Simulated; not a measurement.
A run of the program is set up as follows.

Contents of input.yaml:

```yaml
crystal:
  lattice:
    - [2.4377, -1.40705, 0.0]
    - [2.4377, 1.40705, 0.0]
    - [-1.6073222799, 0.0, 4.5253057372]
  atoms:
    - { symbol: Ni, position: [0.0, 0.0, 0.0], spin: 1.0 }
    - { symbol: O, position: [0.262, 0.262, 0.769] }
    - { symbol: O, position: [0.738, 0.738, 0.231] }
hamiltonian:
  xc: pbesol
  pseudopotentials: { kind: paw }
  hubbard: { sites: [{ species: Ni, l: d, u_eff: 1.0 }] }
magnetization:
  spin_polarized: true
kpoints:
  mp_grid: { grid: [11, 11, 6] }
  band_path:
    path:
      - [[0.0, 0.0, 0.0], [0.5, 0.5, -1.0], [0.433741406, 0.433741406, -1.1266316387], [0.5, 0.5, -0.5], [0.6880736694, 0.3119263306, -0.5]]
      - [[0.3119263306, -0.3119263306, 0.5], [0.0, 0.0, 0.5], [0.566258594, 0.566258594, 0.1266316387]]
      - [[0.5, 0.5, -1.0], [0.6232691444, 0.3767308556, -1.0]]
      - [[0.3767308556, -0.3767308556, 0.0], [0.0, 0.0, 0.0], [0.5, 0.0, -0.5]]
      - [[0.5, 0.0, 0.0], [0.0, 0.0, 0.0]]
    npoints: 14
scf:
  occupations: { method: fermi_dirac, width: 0.05 }
  n_extra_bands: 7
output:
  forces: true
  stress: true
  eigenvalues: true
  fatbands: false
  write_density: true
  write_potential: true
  elf: true
  volumetric_format: npy
```

Potentials or basis: built-in PAW.

Command:

```bash
$ dft run input.yaml --threads 2 --pin off --max-ram 5632MiB --backend cpu --events-out ev --progress --plain --runs-dir out
```

(1) Predict the absolute moment.

(2) Predict the net moment.

Answers

(1) 0.00 μB per cell.

(2) 0.00 μB per cell.

Caveat: the magnetic or orbital state may not be the lowest; forces of over 1 eV/Å show positions far from the minimum, so gaps and moduli don't describe the material at rest; the starting moments weren't kept.

The PBEsol+U band structure behind this (3 atoms in its input) took 56 s of wall time on 2 threads of AMD EPYC (Zen 3), with a peak memory of 0.55 GiB. The host was shared with other jobs. The program was a development build.
